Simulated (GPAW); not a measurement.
The system is Te2Mo.

```
Te Mo
1.0
     3.51820    0.00000    0.00000
    -1.75910    3.04685    0.00000
     0.00000    0.00000   13.97360
Te Mo
4 2
Direct
  0.66667 0.33333 0.37900
  0.33333 0.66667 0.87900
  0.66667 0.33333 0.12100
  0.33333 0.66667 0.62100
  0.66667 0.33333 0.75000
  0.33333 0.66667 0.25000
```

```yaml
Program: GPAW 26.7.0
Task: relaxation of cell and atoms
Functional: TPSS
Dispersion: D3
Potentials_or_basis: GPAW PAW data sets (gpaw-data 1.2.1)
Cutoff: 600 eV
Basis: pw
k_mesh: 5 × 5 × 2
Occupations: fermi-dirac, width 0.05 eV
Spin: no spin polarisation
```

At the start: pressure -2.3 GPa; volume 24.96 Å³/atom.

**Question.** How do energy, volume and symmetry change on relaxing?

**Answer.** Over 11 steps the energy falls by 12.3 meV/atom and the volume is 23.39 Å³/atom (-6.3 %); space group P6_3/mmc (No. 194, to 0.05 Å).

The path:
| step | energy change (eV) | largest force (eV/Å) | pressure (GPa) | volume (Å³) |
| --- | --- | --- | --- | --- |
| 1 | 0.0000 | 0.0432 | -2.26 | 149.79 |
| 2 | -0.0055 | 0.0658 | -2.07 | 149.41 |
| 3 | -0.0447 | 0.3071 | 0.50 | 144.23 |
| 4 | -0.0497 | 0.2631 | 0.47 | 143.77 |
| 5 | -0.0606 | 0.0214 | -0.09 | 142.42 |
| 6 | -0.0611 | 0.0085 | -0.15 | 142.40 |
| 7 | -0.0670 | 0.1005 | -0.59 | 141.72 |
| 8 | -0.0709 | 0.1166 | -0.61 | 141.11 |
| 9 | -0.0736 | 0.0614 | -0.30 | 140.47 |
| 10 | -0.0741 | 0.0107 | -0.06 | 140.37 |
| 11 | -0.0741 | 0.0003 | 0.00 | 140.34 |

Final structure:
```
Te Mo
1.0
     3.46083    0.00000    0.00000
    -1.73042    2.99717    0.00000
     0.00000    0.00000   13.52964
Te Mo
4 2
Direct
  0.66667 0.33333 0.38446
  0.33333 0.66667 0.88446
  0.66667 0.33333 0.11554
  0.33333 0.66667 0.61554
  0.66667 0.33333 0.75000
  0.33333 0.66667 0.25000
```

Caveat: the k mesh is coarse; the real-space grid changes only in steps as the cell moves; the PAW data sets were made with another functional, which shifts forces and pressure a little.

Time and hardware: the TPSS+D3 cell relaxation behind this (6 atoms in its input) needed 15 min of wall time on one thread of Intel Xeon Platinum 8488C (Sapphire Rapids). The host was shared with other jobs, which can slow a run.
